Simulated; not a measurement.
**KPH2O4: 41K NMR of the central transition**

Cell: a measured structure from the Crystallography Open Database (COD) whose atoms were relaxed with PBE, the cell held.

Space group Fdd2 (No. 43); a = 10.4400, b = 10.5300, c = 6.9000 Å.

| site | Wyckoff | site symmetry | x | y | z |
| --- | --- | --- | --- | --- | --- |
| K | 8a | ..2 | 0.5000 | 0.5000 | 0.5120 |
| H | 16b | 1 | 0.4642 | 0.8131 | 0.6311 |
| P | 8a | ..2 | 0.0000 | 0.0000 | 0.9959 |
| O9 | 16b | 1 | 0.5355 | 0.3843 | 0.1343 |
| O13 | 16b | 1 | 0.6186 | 0.0351 | 0.3777 |

One atom of each set is listed; the run and its k-mesh use a cell of 16 atoms with edges of 6.29, 6.26, 7.41 Å.

Method: Kohn–Sham DFT, PBE, plane waves and PAW, scalar-relativistic, 420 eV cutoff, Γ-centred 4×4×4 k-points, Fermi–Dirac smearing 0.02 eV.

41K has I = 3/2 and Q = 73.40 mb (Pyykkö 2018); at 11.7 T its Larmor frequency is ν₀ = 12.8 MHz. Only the quadrupole interaction is simulated: positions count from each site's isotropic chemical shift, and J coupling is left out, as are shift anisotropy and dipolar coupling, which fast spinning averages.

Question: What does the 41K spectrum (fast magic-angle spinning) show for each site?

Answer: 

```csv
site,first shell,C_Q (MHz),η,P_Q (MHz),δ_QIS (ppm),breadth (kHz)
K,8 O at 2.76–2.90 Å,-1.70,0.63,1.80,-498,14.7
```

δ_QIS = −(ν_Q²/30ν₀²)[I(I+1) − 3/4](1 + η²/3) × 10⁶ ppm with ν_Q = 3|C_Q|/[2I(2I−1)]; it falls as 1/B₀² in ppm, and the breadth as 1/B₀ in kHz.

The broadest static pattern spans 46 kHz. The table holds for spinning faster than that; slower spinning leaves sidebands.

The relaxation (6 steps) took 45 s of wall time (45 s of CPU time) and 0.59 GiB at its peak, on 1 thread of Intel Xeon 6975P-C (Granite Rapids) (x86_64; 32 cores open to the job, memory cap 2.5 GiB, no GPU), a shared host with a load of 0.6 a core.
